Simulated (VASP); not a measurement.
Wanted: the native input for a VASP 6.6.1 run.

```yaml
Task: band structure
Functional: PBE
Potentials_or_basis: VASP PAW PBE potentials, release 64 (Hg_sv_GW, S_GW)
Cutoff: 550 eV
k_mesh: 8 × 8 × 8
Occupations: fermi-dirac, width 0.05 eV
Spin: no spin polarisation
Further_INCAR_settings: ALGO = Fast; EDIFF = 1e-07; NBANDS = 20
```

Crystal: HgS.

```
Hg S
1.0
     0.00000    2.92585    2.92585
     2.92585    0.00000    2.92585
     2.92585    2.92585    0.00000
Hg S
1 1
Direct
  0.00000 0.00000 0.00000
  0.75000 0.75000 0.75000
```

Measurements of this composition are mostly on another form, of space group No. 152.

These files were run (other wordings do the same):

POSCAR

```
HgS
1.0
    0.0000000000      2.9258500000      2.9258500000
    2.9258500000      0.0000000000      2.9258500000
    2.9258500000      2.9258500000      0.0000000000
Hg S
1 1
Direct
    0.0000000000      0.0000000000      0.0000000000
    0.7500000000      0.7500000000      0.7500000000
```

INCAR.step1

```
SYSTEM = HgS
PREC = Accurate
ENCUT = 550
EDIFF = 1E-7
ISMEAR = -1
SIGMA = 0.05
LREAL = .FALSE.
LASPH = .TRUE.
NELM = 60
ALGO = Fast
ISIF = 2
LWAVE = .FALSE.
LCHARG = .TRUE.
GGA = PE
NBANDS = 20
```

KPOINTS.step1

```
regular mesh
0
G
  8 8 8
  0 0 0
```

INCAR.step2

```
SYSTEM = HgS
PREC = Accurate
ENCUT = 550
EDIFF = 1E-7
ISMEAR = 0
SIGMA = 0.05
LREAL = .FALSE.
LASPH = .TRUE.
NELM = 60
ALGO = Fast
ISIF = 2
LWAVE = .FALSE.
LCHARG = .FALSE.
GGA = PE
NBANDS = 20
ICHARG = 11
```

KPOINTS.step2

```
path GXWKGLUWLK,UX
10
line-mode
reciprocal
 0.0000000000  0.0000000000  0.0000000000  G
 0.5000000000  0.0000000000  0.5000000000  X

 0.5000000000  0.0000000000  0.5000000000  X
 0.5000000000  0.2500000000  0.7500000000  W

 0.5000000000  0.2500000000  0.7500000000  W
 0.3750000000  0.3750000000  0.7500000000  K

 0.3750000000  0.3750000000  0.7500000000  K
 0.0000000000  0.0000000000  0.0000000000  G

 0.0000000000  0.0000000000  0.0000000000  G
 0.5000000000  0.5000000000  0.5000000000  L

 0.5000000000  0.5000000000  0.5000000000  L
 0.6250000000  0.2500000000  0.6250000000  U

 0.6250000000  0.2500000000  0.6250000000  U
 0.5000000000  0.2500000000  0.7500000000  W

 0.5000000000  0.2500000000  0.7500000000  W
 0.5000000000  0.5000000000  0.5000000000  L

 0.5000000000  0.5000000000  0.5000000000  L
 0.3750000000  0.3750000000  0.7500000000  K

 0.6250000000  0.2500000000  0.6250000000  U
 0.5000000000  0.0000000000  0.5000000000  X
```

Potentials or basis: VASP PAW PBE potentials, release 64 (Hg_sv_GW, S_GW).

The run is started by

```sh
$ cat potpaw_PBE.64/Hg_sv_GW/POTCAR potpaw_PBE.64/S_GW/POTCAR > POTCAR
$ cp INCAR.step1 INCAR
$ cp KPOINTS.step1 KPOINTS
$ mpirun -np 1 vasp_std > vasp.out
$ cp INCAR.step2 INCAR
$ cp KPOINTS.step2 KPOINTS
$ mpirun -np 1 vasp_std > vasp.out
```

It gave:

```yaml
Band_gap_along_the_path: none (metal or under the smearing width)
```

Caveat: the log is that of the step along the path at fixed density, whose energy, stress, charges and moments have no meaning; spin-orbit coupling is left out, which moves the levels of the heavy elements.

It took 6.2 min on 1 thread of AMD EPYC 7R43 64-Core Processor (Zen 3) (shared host), peak memory 0.23 GiB.
